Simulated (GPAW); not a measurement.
# HgTe (Coloradoite) (F-43m) in GPAW: further runs, part 2 of 2

GPAW 26.7.0.

## Step 3: Equation of state, PBE

Input file run.py:

```python
import spglib
from ase import Atoms
from ase.eos import EquationOfState
from ase.io import Trajectory, read
from ase.units import GPa
from gpaw import GPAW, PW, setup_paths

setup_paths.insert(0, '.')

atoms = read('HgTe.cif')
cell, positions, numbers = spglib.find_primitive(
    (atoms.cell[:], atoms.get_scaled_positions(), atoms.numbers), symprec=1e-4)
atoms = Atoms(numbers, cell=cell, scaled_positions=positions, pbc=True)

traj = Trajectory('eos.traj', 'w')
volumes, energies = [], []
for x in [0.94, 0.96, 0.98, 1.0, 1.02, 1.04, 1.06]:
    a = atoms.copy()
    a.set_cell(atoms.cell * x**(1 / 3), scale_atoms=True)
    calc = GPAW(mode=PW(600),
                xc='PBE',
                kpts={'size': (6, 6, 6), 'gamma': True},
                occupations={'name': 'fermi-dirac', 'width': 0.05},
                setups={'Hg': 'jth', 'Te': 'jth'},
                nbands=-9,
                convergence={'density': 1e-05, 'energy': 1e-05},
                maxiter=150,
                txt=f'eos-{x:.2f}.txt')
    a.calc = calc
    energies.append(a.get_potential_energy(force_consistent=True))
    volumes.append(a.get_volume())
    p = -a.get_stress()[:3].mean() / GPa
    calc.write(f'eos-{x:.2f}.gpw')
    traj.write(a)
    print(f'{x:.2f} {volumes[-1]:10.4f} A^3 {energies[-1]:14.6f} eV {p:9.3f} GPa', flush=True)

v0, e0, B = EquationOfState(volumes, energies, eos='birchmurnaghan').fit()
print(f'V0 = {v0:.4f} A^3, E0 = {e0:.6f} eV, B0 = {B / GPa:.2f} GPa')
```

Input file HgTe.cif:

```cif
data_HgTe
_cell_length_a 6.42900000
_cell_length_b 6.42900000
_cell_length_c 6.42900000
_cell_angle_alpha 90.00000000
_cell_angle_beta 90.00000000
_cell_angle_gamma 90.00000000
_space_group_name_H-M_alt 'F-43m'
_space_group_name_Hall 'F -4 2 3'
_space_group_IT_number 216
loop_
_space_group_symop_operation_xyz
'x,y,z'
'y,-x,-z'
'-x,-y,z'
'-y,x,-z'
'x,-y,-z'
'y,x,z'
'-x,y,-z'
'-y,-x,z'
'z,x,y'
'-z,y,-x'
'z,-x,-y'
'-z,-y,x'
'-z,x,-y'
'z,y,x'
'-z,-x,y'
'z,-y,-x'
'y,z,x'
'-x,-z,y'
'-y,z,-x'
'x,-z,-y'
'-y,-z,x'
'x,z,y'
'y,-z,-x'
'-x,z,-y'
'x,y+1/2,z+1/2'
'y,-x+1/2,-z+1/2'
'-x,-y+1/2,z+1/2'
'-y,x+1/2,-z+1/2'
'x,-y+1/2,-z+1/2'
'y,x+1/2,z+1/2'
'-x,y+1/2,-z+1/2'
'-y,-x+1/2,z+1/2'
'z,x+1/2,y+1/2'
'-z,y+1/2,-x+1/2'
'z,-x+1/2,-y+1/2'
'-z,-y+1/2,x+1/2'
'-z,x+1/2,-y+1/2'
'z,y+1/2,x+1/2'
'-z,-x+1/2,y+1/2'
'z,-y+1/2,-x+1/2'
'y,z+1/2,x+1/2'
'-x,-z+1/2,y+1/2'
'-y,z+1/2,-x+1/2'
'x,-z+1/2,-y+1/2'
'-y,-z+1/2,x+1/2'
'x,z+1/2,y+1/2'
'y,-z+1/2,-x+1/2'
'-x,z+1/2,-y+1/2'
'x+1/2,y,z+1/2'
'y+1/2,-x,-z+1/2'
'-x+1/2,-y,z+1/2'
'-y+1/2,x,-z+1/2'
'x+1/2,-y,-z+1/2'
'y+1/2,x,z+1/2'
'-x+1/2,y,-z+1/2'
'-y+1/2,-x,z+1/2'
'z+1/2,x,y+1/2'
'-z+1/2,y,-x+1/2'
'z+1/2,-x,-y+1/2'
'-z+1/2,-y,x+1/2'
'-z+1/2,x,-y+1/2'
'z+1/2,y,x+1/2'
'-z+1/2,-x,y+1/2'
'z+1/2,-y,-x+1/2'
'y+1/2,z,x+1/2'
'-x+1/2,-z,y+1/2'
'-y+1/2,z,-x+1/2'
'x+1/2,-z,-y+1/2'
'-y+1/2,-z,x+1/2'
'x+1/2,z,y+1/2'
'y+1/2,-z,-x+1/2'
'-x+1/2,z,-y+1/2'
'x+1/2,y+1/2,z'
'y+1/2,-x+1/2,-z'
'-x+1/2,-y+1/2,z'
'-y+1/2,x+1/2,-z'
'x+1/2,-y+1/2,-z'
'y+1/2,x+1/2,z'
'-x+1/2,y+1/2,-z'
'-y+1/2,-x+1/2,z'
'z+1/2,x+1/2,y'
'-z+1/2,y+1/2,-x'
'z+1/2,-x+1/2,-y'
'-z+1/2,-y+1/2,x'
'-z+1/2,x+1/2,-y'
'z+1/2,y+1/2,x'
'-z+1/2,-x+1/2,y'
'z+1/2,-y+1/2,-x'
'y+1/2,z+1/2,x'
'-x+1/2,-z+1/2,y'
'-y+1/2,z+1/2,-x'
'x+1/2,-z+1/2,-y'
'-y+1/2,-z+1/2,x'
'x+1/2,z+1/2,y'
'y+1/2,-z+1/2,-x'
'-x+1/2,z+1/2,-y'
loop_
_atom_site_label
_atom_site_type_symbol
_atom_site_symmetry_multiplicity
_atom_site_Wyckoff_symbol
_atom_site_fract_x
_atom_site_fract_y
_atom_site_fract_z
_atom_site_occupancy
Hg1 Hg 4 a 0.0000000000 0.0000000000 0.0000000000 1
Te1 Te 4 c 0.2500000000 0.2500000000 0.2500000000 1
```

Potentials or basis: JTH PAW 2.0, PBE, pw.

The run is started by

```console
$ OMP_NUM_THREADS=1 python run.py
```

The log of the run:

```text
__  _  _
 | _ |_)|_||  |
 |__||  | ||/\| - 26.7.0

Input parameters:
  mode=PW(ecut=600.0),
  convergence={'density': 1e-05, 'energy': 1e-05},
  kpts=MonkhorstPack(size=(6, 6, 6), gamma=True),
  maxiter=150,
  nbands=-9,
  occupations=Occupations(name='fermi-dirac', width=0.05),
  setups={'Hg': 'jth', 'Te': 'jth'},
  xc=XC(name='PBE')

Diagonalizing LCAO Hamiltonian
Converting LCAO to pw mode

            Te

       Hg

Atoms  # Å, Bohr magnetons
|   | symbol |        x |        y |        z |    initial magnetic moments |
|---|--------|----------|----------|----------|-----------------------------|
| 0 |     Hg | 0.000000 | 0.000000 | 0.000000 | ( 0.0000,  0.0000,  0.0000) |
| 1 |     Te | 1.574440 | 1.574440 | 1.574440 | ( 0.0000,  0.0000,  0.0000) |

Unit cell  # Å
| periodic |        x |        y |        z |  lengths |    angles |
|----------|----------|----------|----------|----------|-----------|
|      yes | 0.000000 | 3.148880 | 3.148880 | 4.453188 | 60.000000 |
|      yes | 3.148880 | 0.000000 | 3.148880 | 4.453188 | 60.000000 |
|      yes | 3.148880 | 3.148880 | 0.000000 | 4.453188 | 60.000000 |

Number of symmetries: 24
Symmetry operations  # r_c * U_cc + t_c -> r_c
|    | kind |            matrix            |
|----|------|------------------------------|
|  0 |  E   |  1, 0, 0,  0, 1, 0,  0, 0, 1 |
|  1 |  σ   |  1, 0, 0,  0, 0, 1,  0, 1, 0 |
|  2 |  σ   |  1, 0,-1,  0, 1,-1,  0, 0,-1 |
|  3 |  C3  |  1, 0,-1,  0, 0,-1,  0, 1,-1 |
|  4 |  C3  |  1,-1, 0,  0,-1, 1,  0,-1, 0 |
|  5 |  σ   |  1,-1, 0,  0,-1, 0,  0,-1, 1 |
|  6 |  σ   |  0, 1, 0,  1, 0, 0,  0, 0, 1 |
|  7 |  C3  |  0, 1, 0,  0, 0, 1,  1, 0, 0 |
|  8 |  C2  |  0, 1,-1,  1, 0,-1,  0, 0,-1 |
|  9 |  S4  |  0, 1,-1,  0, 0,-1,  1, 0,-1 |
| 10 |  C3  |  0, 0, 1,  1, 0, 0,  0, 1, 0 |
| 11 |  σ   |  0, 0, 1,  0, 1, 0,  1, 0, 0 |
| 12 |  S4  |  0, 0,-1,  1, 0,-1,  0, 1,-1 |
| 13 |  C3  |  0, 0,-1,  0, 1,-1,  1, 0,-1 |
| 14 |  S4  |  0,-1, 1,  1,-1, 0,  0,-1, 0 |
| 15 |  C2  |  0,-1, 1,  0,-1, 0,  1,-1, 0 |
| 16 |  C3  |  0,-1, 0,  1,-1, 0,  0,-1, 1 |
| 17 |  S4  |  0,-1, 0,  0,-1, 1,  1,-1, 0 |
| 18 |  S4  | -1, 1, 0, -1, 0, 1, -1, 0, 0 |
| 19 |  C3  | -1, 1, 0, -1, 0, 0, -1, 0, 1 |
| 20 |  C3  | -1, 0, 1, -1, 1, 0, -1, 0, 0 |
| 21 |  S4  | -1, 0, 1, -1, 0, 0, -1, 1, 0 |
| 22 |  σ   | -1, 0, 0, -1, 1, 0, -1, 0, 1 |
| 23 |  C2  | -1, 0, 0, -1, 0, 1, -1, 1, 0 |

BZ-sampling:
  Number of BZ points: 216
  Number of IBZ points: 16

  Monkhorst-Pack size: [6, 6, 6]
  Monkhorst-Pack shift: [0.08333333333333333, 0.08333333333333333, 0.08333333333333333]

K-points  # in reciprocal-cell coordinates
[... 63 lines left out ...]

  Te:
    name:    Tellurium
    Z:       52.0
    valence: 6
    core:    46
    charge:  0.0  # [|e|]
    compensation charges:
      type: sinc
      rc: 1.11  # [Å]
      lmax: 2
    cutoffs:
      filter: 1.22  # [Å]
      core: 3.22  # [Å]
    projectors
    | kind |    occ | energy [eV] | rcut [Å] |
    |------|--------|-------------|----------|
    |   5s |  2.000 |     -15.109 |    1.223 |
    |    s |        |      40.817 |    1.223 |
    |   5p |  4.000 |      -5.953 |    1.223 |
    |    p |        |      47.620 |    1.223 |

    Using partial waves for Te as LCAO basis

Reference energy: -718848.450605  # eV

eigensolver:
  PPCG
  Converge bands: occupied
  niter=2

density mixing:
  MSR1-Mixer
  Pratt-step length: 0.05
  Maximum mixing coefficient: 0.75
  Old densities: 10
  SVD Regularization: 0.005
  Good broyden scale: 1.0
  Trust region scale: 1.0
  Backstep threshold: 4.0
  History deletion threshold: 6.0
  Fourier metric: weight=20.0, sigma=0.015

occupation numbers:
  Fermi-Dirac:
    width: 0.0500  # eV

poisson solver:
  ecut: 4800.0  # eV

xc functional:
  name: PBE with 2 nearest neighbor stencil

convergence criteria:
- Maximum integral of absolute [dens]ity change: 1e-05 electrons / valence electron
- Maximum [total energy] change in last 3 cyles: 1e-05 eV / valence electron
- Maximum integral of absolute [eigenst]ate change: 4e-08 eV^2 / valence electron
maximum number of iterations: 150

SCF iterations
|iter     | |      energy | eigst |  dens |
|---------|-|-------------|-------|-------|
|iter:   1| |   -3.012165 | -0.33 |       |
|iter:   2| |   -3.111703 | -0.86 | -1.34 |
|iter:   3| |   -3.098291 | -0.97 | -1.36 |
|iter:   4| |   -3.004331 | -1.59 | -1.58 |
|iter:   5| |   -3.005911 | -2.34 | -2.05 |
|iter:   6| |   -3.005998 | -3.24 | -2.61 |
|iter:   7| |   -3.006061c| -4.10 | -3.04 |
|iter:   8| |   -3.006081c| -4.50 | -3.44 |
|iter:   9| |   -3.006085c| -5.27 | -3.97 |
|iter:  10| |   -3.006085c| -6.10 | -4.47 |
|iter:  11| |   -3.006085c| -6.52 | -5.00c|
|iter:  12| |   -3.006085c| -7.08 | -5.43c|
|iter:  13| |   -3.006086c| -7.42c| -5.80c|

Converged in 13 steps
Energy contributions relative to reference atoms: (reference = -718848.450605)

Energy contributions:
  Kinetic:          12.693450
  Coulomb:          -9.177094
  Zero:              0.331616
  External:          0.000000
  Xc:               -6.853601
  Entropy:          -0.000915
  Spinorbit:         0.000000
  ----------------------------
  Free energy:      -3.006543
  Extrapolated:     -3.006086

dipole moment: (-31.296038, -31.296038, -31.296038)  # |e|*Ang

Fermi level: 4.488
Eigenvalues  # (at kpt = [0.000, 0.000, 0.000])
| band index |      eig [eV] | occ [0-2] |
|------------|---------------|-----------|
|          0 |        -8.146 |     2.000 |
|        ... |               |           |
|          2 |        -3.386 |     2.000 |
|          3 |        -3.386 |     2.000 |
|          4 |        -2.763 |     2.000 |
|          5 |        -2.763 |     2.000 |
|          6 |         3.945 |     2.000 |
|          7 |         4.452 |     1.339 |
[... 8 lines left out ...]
|         16 |        14.625 |     0.000 |
|         17 |        14.625 |     0.000 |

No gap
No difference between direct/indirect transitions

Stress tensor  # eV/Ang^3
|         x |         y |         z |
|-----------|-----------|-----------|
| -0.056696 |  0.000000 |  0.000000 |
|  0.000000 | -0.056696 | -0.000000 |
|  0.000000 | -0.000000 | -0.056696 |

# Writing to eos-0.94.gpw (mode='')
```

Results:

```
Equilibrium volume : 36.97 Å³/atom (rough: see the caveat)
Bulk modulus       : 34 GPa (rough)
```

Energy against volume, from the lowest point:
| volume (Å³/atom) | energy (meV/atom) |
| --- | --- |
| 31.223 | 126.74 |
| 31.887 | 92.19 |
| 32.551 | 64.11 |
| 33.215 | 41.21 |
| 33.880 | 23.32 |
| 34.544 | 9.59 |
| 35.208 | 0.00 |

Caveat: the minimum lies near or beyond the end of the volumes run; the program truncates these outside data sets. The run has no spin-orbit coupling, so splittings on Hg, Te are missing.

## Step 4: Equation of state, PBE+D3

Input file run.py:

```python
from ase.calculators.mixing import SumCalculator
from ase.eos import EquationOfState
from ase.io import Trajectory, read
from ase.units import GPa
from dftd3.ase import DFTD3
from gpaw import GPAW, PW

atoms = read('POSCAR')

traj = Trajectory('eos.traj', 'w')
volumes, energies = [], []
for x in [0.94, 0.96, 0.98, 1.0, 1.02, 1.04, 1.06]:
    a = atoms.copy()
    a.set_cell(atoms.cell * x**(1 / 3), scale_atoms=True)
    calc = GPAW(mode=PW(600),
                xc='PBE',
                kpts={'size': (6, 6, 6), 'gamma': True},
                occupations={'name': 'fermi-dirac', 'width': 0.05},
                nbands=18,
                convergence={'density': 1e-05, 'energy': 1e-05},
                maxiter=150,
                txt=f'eos-{x:.2f}.txt')
    a.calc = SumCalculator([calc, DFTD3(method='pbe', damping='d3zero')])
    energies.append(a.get_potential_energy())
    volumes.append(a.get_volume())
    p = -a.get_stress()[:3].mean() / GPa
    calc.write(f'eos-{x:.2f}.gpw')
    traj.write(a)
    print(f'{x:.2f} {volumes[-1]:10.4f} A^3 {energies[-1]:14.6f} eV {p:9.3f} GPa', flush=True)

v0, e0, B = EquationOfState(volumes, energies, eos='birchmurnaghan').fit()
print(f'V0 = {v0:.4f} A^3, E0 = {e0:.6f} eV, B0 = {B / GPa:.2f} GPa')
```

Input file POSCAR:

```
HgTe
1.0
    0.0000000000      3.2145000000      3.2145000000
    3.2145000000      0.0000000000      3.2145000000
    3.2145000000      3.2145000000      0.0000000000
Hg Te
1 1
Direct
    0.0000000000      0.0000000000      0.0000000000
    0.7500000000      0.7500000000      0.7500000000
```

Potentials or basis: GPAW PAW data sets (gpaw-data 1.2.1), pw.

The run is started by

```console
$ OMP_NUM_THREADS=1 python run.py
```

It converged, with:

- Equilibrium volume: 35.09 Å³/atom (rough: see the caveat)
- Bulk modulus: 40 GPa (rough)

Energy against volume, from the lowest point:
| volume (Å³/atom) | energy (meV/atom) |
| --- | --- |
| 31.223 | 67.23 |
| 31.887 | 44.12 |
| 32.551 | 26.54 |
| 33.215 | 13.86 |
| 33.880 | 5.52 |
| 34.544 | 1.04 |
| 35.208 | 0.00 |

Caveat: the minimum lies near or beyond the end of the volumes run. The run has no spin-orbit coupling, so splittings on Hg, Te are missing.
